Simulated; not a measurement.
Relaxing Sc₂S₃

Method: DFT PBE, scalar-relativistic, plane waves, PAW.

The start is a database structure of Sc₂S₃, space group Fddd (No. 70).

Input of the last, converged step (default PAW datasets):

```yaml
crystal:
  lattice:
    - [0.0, 5.2139143417, 11.0732816868]
    - [3.712017509, 0.0, 11.0732816868]
    - [3.712017509, 5.2139143417, 0.0]
  atoms:
    - { symbol: Sc, position: [0.66641919, 0.66641919, 0.83358081] }
    - { symbol: Sc, position: [0.83358081, 0.83358081, 0.66641919] }
    - { symbol: Sc, position: [0.58358081, 0.58358081, 0.41641919] }
    - { symbol: Sc, position: [0.41641919, 0.41641919, 0.58358081] }
    - { symbol: Sc, position: [0.00222528, 0.00222528, 0.49777472] }
    - { symbol: Sc, position: [0.49777472, 0.49777472, 0.00222528] }
    - { symbol: Sc, position: [0.24777472, 0.24777472, 0.75222528] }
    - { symbol: Sc, position: [0.75222528, 0.75222528, 0.24777472] }
    - { symbol: S, position: [0.99032806, 0.50967194, 0.50967194] }
    - { symbol: S, position: [0.50967194, 0.99032806, 0.99032806] }
    - { symbol: S, position: [0.25967194, 0.74032806, 0.74032806] }
    - { symbol: S, position: [0.74032806, 0.25967194, 0.25967194] }
    - { symbol: S, position: [0.08418979, 0.5770587, 0.90653258] }
    - { symbol: S, position: [0.43221893, 0.90653258, 0.5770587] }
    - { symbol: S, position: [0.90653258, 0.43221893, 0.08418979] }
    - { symbol: S, position: [0.5770587, 0.08418979, 0.43221893] }
    - { symbol: S, position: [0.16581021, 0.6729413, 0.34346742] }
    - { symbol: S, position: [0.81778107, 0.34346742, 0.6729413] }
    - { symbol: S, position: [0.34346742, 0.81778107, 0.16581021] }
    - { symbol: S, position: [0.6729413, 0.16581021, 0.81778107] }
basis:
  ecutwfc: 420
kpoints:
  mp_grid: { grid: [6, 6, 6] }
hamiltonian:
  xc: pbe
scf:
  occupations: { method: gaussian, width: 0.02 }
output:
  forces: true
  stress: true
  eigenvalues: true
relax:
  adjacent_minimum: "off"
  f_tol: 0.01
  max_steps: 80
  cell: { stress_tol: 0.05 }
```

Launched as:

```bash
dft run input.yaml --threads 4 --pin off --max-ram 10240MiB --backend cpu --events-out ev --progress --plain --runs-dir out
```

The run took 110 s on 4 threads of Intel(R) Xeon(R) 6975P-C (Granite Rapids), with other jobs on the host, peak memory 2.4 GiB.

End of the output:

```
SCF converged after 5 iterations
Free energy (F): -27949.924291 eV
Harris-Foulkes:  -27949.924291 eV  (|F-HF|=1.20e-10)
Internal energy: -27949.924291 eV  (E = F + TS)
E sigma→0 (E₀):  -27949.924291 eV
Fermi energy:    7.024522 eV
--- Per-component energies (eV) ---
  E_band       = -1509.703676
  E_kinetic    = 3382.083846
  E_local      = -9907.569895  (includes V_loc(G=0)·N_el)
  E_nonlocal   = 979.398912
  E_hartree    = 3556.897707
  E_xc         = -2015.265770
  E_vxc        = -2102.379068  (∫ρ·V_xc dr)
  E_paw        = -14839.582327  (= ΣΔE_a)
  E_vpaw       = -975.033471  (= ΣTr[D̂ρ^β])
  E_aug_tail   = 0.000100  (compensation charges beyond the density's cutoff)
  E_ewald      = -9105.886863
  E_smearing   =  0.000000  (= −TS)
  E_closure    =  0.000000  (closes the sum)
  Σ components = -27949.924291   (vs F -27949.924291, Δ=0.00e0)
--- Forces (eV/Å), atoms counted from 1 ---
  atom   1  Sc     0.00000000     0.00000000     0.00271151
  atom   2  Sc     0.00000000     0.00000000    -0.00271151
  atom   3  Sc     0.00000000     0.00000000    -0.00271151
  atom   4  Sc     0.00000000     0.00000000     0.00271151
  atom   5  Sc     0.00000000     0.00000000     0.00189698
  atom   6  Sc     0.00000000     0.00000000    -0.00189698
  atom   7  Sc     0.00000000     0.00000000    -0.00189698
  atom   8  Sc     0.00000000     0.00000000     0.00189698
  atom   9  S     -0.00039354     0.00000000     0.00000000
  atom  10  S      0.00039354     0.00000000     0.00000000
  atom  11  S      0.00039354     0.00000000     0.00000000
  atom  12  S     -0.00039354     0.00000000     0.00000000
  atom  13  S      0.00144073     0.00049375    -0.00023153
  atom  14  S      0.00144073    -0.00049375     0.00023153
  atom  15  S     -0.00144073     0.00049375     0.00023153
  atom  16  S     -0.00144073    -0.00049375    -0.00023153
  atom  17  S     -0.00144073    -0.00049375     0.00023153
  atom  18  S     -0.00144073     0.00049375    -0.00023153
  atom  19  S      0.00144073    -0.00049375    -0.00023153
  atom  20  S      0.00144073     0.00049375     0.00023153
  max |Σ_I F_I| component: 8.67e-19 eV/Å
--- Stress (GPa, compression-positive) ---
       -0.001951       0.000000       0.000000
        0.000000       0.000407       0.000000
        0.000000       0.000000      -0.009256
  P = ⅓ Tr σ = -0.0036 GPa (-0.036 kbar)
--- Relaxed structure (3 steps of the walk, 3 accepted, 1 SCFs on fresh bases) ---
  F+E_penalty+E_count = -27949.92429136 eV   max|allowed force component| = 2.712e-3 eV/Å   (the final SCF, on the basis selected at the relaxed cell)
  cell:  # Å, volume = 430.0157 Å³
    - [0.0, 5.219948, 11.076642]
    - [3.718605, 0.0, 11.076642]
    - [3.718605, 5.219948, 0.0]
  atoms:
    - { symbol: Sc, position: [0.666484, 0.666484, 0.833516] }
    - { symbol: Sc, position: [0.833516, 0.833516, 0.666484] }
    - { symbol: Sc, position: [0.583516, 0.583516, 0.416484] }
    - { symbol: Sc, position: [0.416484, 0.416484, 0.583516] }
    - { symbol: Sc, position: [0.002359, 0.002359, 0.497641] }
    - { symbol: Sc, position: [0.497641, 0.497641, 0.002359] }
    - { symbol: Sc, position: [0.247641, 0.247641, 0.752359] }
    - { symbol: Sc, position: [0.752359, 0.752359, 0.247641] }
    - { symbol: S, position: [0.990293, 0.509707, 0.509707] }
    - { symbol: S, position: [0.509707, 0.990293, 0.990293] }
    - { symbol: S, position: [0.259707, 0.740293, 0.740293] }
    - { symbol: S, position: [0.740293, 0.259707, 0.259707] }
    - { symbol: S, position: [0.084348, 0.576790, 0.906112] }
    - { symbol: S, position: [0.432750, 0.906112, 0.576790] }
    - { symbol: S, position: [0.906112, 0.432750, 0.084348] }
    - { symbol: S, position: [0.576790, 0.084348, 0.432750] }
    - { symbol: S, position: [0.165652, 0.673210, 0.343888] }
    - { symbol: S, position: [0.817250, 0.343888, 0.673210] }
    - { symbol: S, position: [0.343888, 0.817250, 0.165652] }
    - { symbol: S, position: [0.673210, 0.165652, 0.817250] }
```

Total energies depend on the potentials used, so only differences within one code and one set of settings carry meaning.

The result has space group Fddd (No. 70). Sc on Wyckoff site g (4 atoms of the primitive cell) is coordinated by 6 S at 2.56–2.62 Å; around Sc on Wyckoff site g (4 atoms of the primitive cell) lie 6 S at 2.57–2.61 Å; S on Wyckoff site e (4 atoms of the primitive cell) is coordinated by 4 Sc at 2.57–2.61 Å; around S on Wyckoff site h (8 atoms of the primitive cell) lie 4 Sc at 2.56–2.62 Å.

Against the elements it lies at -1.936 eV/atom. The zero of energy is the elements' standard structures at the same level; no fitted shifts are applied.

Symmetry constrained the relaxation, so the result can be a saddle point.